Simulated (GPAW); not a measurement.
The system is Ir.

```
CELL_PARAMETERS angstrom
2.75138 0.00000 0.00000
-1.37569 2.38276 0.00000
0.00000 0.00000 4.46229
ATOMIC_POSITIONS crystal
Ir 0.33333 0.66667 0.25000
Ir 0.66667 0.33333 0.75000
```

This isn't the form of Ir at room conditions, which is fcc.

```yaml
Program: GPAW 26.7.0
Task: relaxation of cell and atoms
Functional: PBEsol
Dispersion: D4
Potentials_or_basis: PAW data sets generated in the run's folder for this functional
Cutoff: 600 eV
Basis: pw
k_mesh: 8 × 8 × 5
Occupations: fermi-dirac, width 0.05 eV
Spin: no spin polarisation
```

At the start: pressure -17.7 GPa; volume 14.63 Å³/atom.

Question: Where does the relaxation end?

Answer: Over 6 steps the energy falls by 41.8 meV/atom and the volume is 13.91 Å³/atom (-4.9 %); space group P6_3/mmc (No. 194, to 0.05 Å).

The path:
```
step  energy change (eV)  largest force (eV/Å)  pressure (GPa)  volume (Å³)
   1              0.0000                0.0000          -17.69        29.25
   2             -0.0748                0.0000           -6.11        28.26
   3             -0.0834                0.0000            0.54        27.77
   4             -0.0835                0.0000            0.01        27.81
   5             -0.0835                0.0000           -0.07        27.82
   6             -0.0836                0.0000           -0.06        27.81
```

Final structure:
```yaml
crystal:
  lattice:
    - [2.70901, 0.00000, 0.00000]
    - [-1.35450, 2.34607, 0.00000]
    - [0.00000, 0.00000, 4.37646]
  atoms:
    - { symbol: Ir, position: [0.33333, 0.66667, 0.25000] }
    - { symbol: Ir, position: [0.66667, 0.33333, 0.75000] }
```

Caveat: the real-space grid changes only in steps as the cell moves; pairwise dispersion overbinds metals, which lowers pressure and volume.

Run time: the PBEsol+D4 cell relaxation behind this (2 atoms in its input) took 63 s of wall time on one thread of AMD EPYC 7R43 (Zen 3). The host was shared, so the time is rough.
